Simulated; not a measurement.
Runs of the program on ZnCo3C. Symmetry: Pm-3m, No. 221, cubic system. The conventional cell has a = 3.727 Å, b = 3.727 Å, c = 3.727 Å, α = 90.00°, β = 90.00°, γ = 90.00°. Around Zn (site symmetry m-3m) lie 12 Co at 2.64 Å. Co (site symmetry 4/mmm) is surrounded by 2 C at 1.86 Å. C (site symmetry m-3m) is surrounded by 6 Co at 1.86 Å. The cell comes from a database or a generator and needn't be the stable form of this composition.

```csv
spin,fixed moment (μB),pressure (GPa),moment (μB)
"collinear, ferromagnetic start",12.0,70.4,12.00
"collinear, ferromagnetic start",1.5,(a),1.50
"collinear, ferromagnetic start",9.0,44.3,9.00
"collinear, program default start",0.0,0.3,0.00
"collinear, ferromagnetic start",7.5,31.1,7.50
```

Alike in all rows: task single point; level PBE; potentials or basis built-in PAW; cell as given; k mesh 6 × 6 × 6; cutoff (eV) 420; smearing fermi-dirac 0.05 eV.

Problem. Estimate the missing entries.

Solution. (a) 1.6.

Caveats: the total moment is fixed, so each spin has its own Fermi level; the thresholds are loose for stress; the pressure on the cell as given is tens of GPa (some runs).

Cost: 5 timed runs behind this (PBE single point; inputs of 5 atoms) took 2.3 to 4.8 s of wall time each (median 3.6 s), on 2 threads of Intel Xeon Platinum 8259CL (Skylake/Cascade Lake). The hosts were shared, so the times are rough. The program was a development build.
